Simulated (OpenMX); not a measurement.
Here is an OpenMX 3.8.5 calculation.

File Ti2Ag.dat:

```
System.CurrrentDirectory             ./
System.Name                          Ti2Ag
DATA.PATH                            ./DFT_DATA13
level.of.stdout                      1
level.of.fileout                     1
Species.Number                       3
<Definition.of.Atomic.Species
  Ti  Ti7.0-s3p2d2           Ti_PBE13
  Ag  Ag7.0-s3p2d2           Ag_PBE13
  E   H7.0-s2p1              E
Definition.of.Atomic.Species>

Atoms.Number                         8
Atoms.SpeciesAndCoordinates.Unit     FRAC
<Atoms.SpeciesAndCoordinates
    1  Ti    0.0000000000    0.0000000000    0.3003867526   6.000  6.000
    2  Ag    0.5000000000    0.5000000000    0.3816084116   8.500  8.500
    3  Ti    0.0000000000    0.0000000000    0.4628300705   6.000  6.000
    4  Ti    0.5000000000    0.5000000000    0.5371699295   6.000  6.000
    5  Ag    0.0000000000    0.0000000000    0.6183915884   8.500  8.500
    6  Ti    0.5000000000    0.5000000000    0.6996132474   6.000  6.000
    7  E     0.5000000000    0.5000000000    0.7877266948   0.000  0.000
    8  E     0.0000000000    0.0000000000    0.2122733052   0.000  0.000
Atoms.SpeciesAndCoordinates>

Atoms.UnitVectors.Unit               Ang
<Atoms.UnitVectors
     2.9453282400    0.0000000000    0.0000000000
     0.0000000000    2.9453282400    0.0000000000
     0.0000000000    0.0000000000   24.9678121088
Atoms.UnitVectors>

scf.XcType                           GGA-PBE
scf.SpinPolarization                 off
scf.ElectronicTemperature            580.226
scf.energycutoff                     400.0
scf.maxIter                          100
scf.EigenvalueSolver                 band
scf.Kgrid                            9 9 1
scf.Mixing.Type                      rmm-diisk
scf.Init.Mixing.Weight               0.05
scf.Min.Mixing.Weight                0.001
scf.Max.Mixing.Weight                0.3
scf.Mixing.History                   25
scf.Mixing.StartPulay                8
scf.criterion                        1.0e-8
MD.Type                              nomd
```

Potentials or basis: OpenMX 2013 PBE set, Ti7.0-s3p2d2, Ag7.0-s3p2d2, grid cutoff 400 Ry.

The run is started by

```sh
$ openmx Ti2Ag.dat -nt 1 > Ti2Ag.std
```

Estimate the work function.

3.59 eV.

What does it give for the band gap on the k mesh?

None (metal or under the smearing width).

Caveat: the real-space grid is too coarse here: the forces don't sum to zero and aren't listed, and the energy moves when atoms move against the grid; the basis of atomic orbitals isn't converged, which shifts pressures, moduli and gaps.

The PBE single point behind this (6 atoms in its input) took 6.1 min (wall time) on one thread of Intel Xeon 6975P-C (Granite Rapids). The host was shared with other jobs.
